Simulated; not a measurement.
Ca across functionals

```yaml
crystal:
  lattice:
    - [-2.24000, 2.24000, 2.24000]
    - [2.24000, -2.24000, 2.24000]
    - [2.24000, 2.24000, -2.24000]
  atoms:
    - { symbol: Ca, position: [0.00000, 0.00000, 0.00000] }
```

The structure is an experimental refinement, used without relaxation. It was measured hot, at 740 K.

One fixed cell is solved with several functionals by full-potential LAPW, scalar-relativistically. A positive pressure means that the functional wants a larger cell.

Numerical set-up: a Γ-centred 10×10×10 k mesh, Fermi–Dirac smearing of 0.05 eV, basis error target 0.25 meV/atom, no spin polarisation.

(1) Order the settings by the pressure that they give at this fixed cell, lowest first.
A. PBEsol
B. r²SCAN
C. PBE
D. LDA

Answers

(1) D (-2.48 GPa), A (-1.54 GPa), C (-0.97 GPa), B (-0.63 GPa).

Timing: 4 timed runs behind this took 3 to 4.7 s of wall time each, on one thread of Arm Neoverse V1 (where recorded). Some hosts were shared with other jobs. The program was a development build.
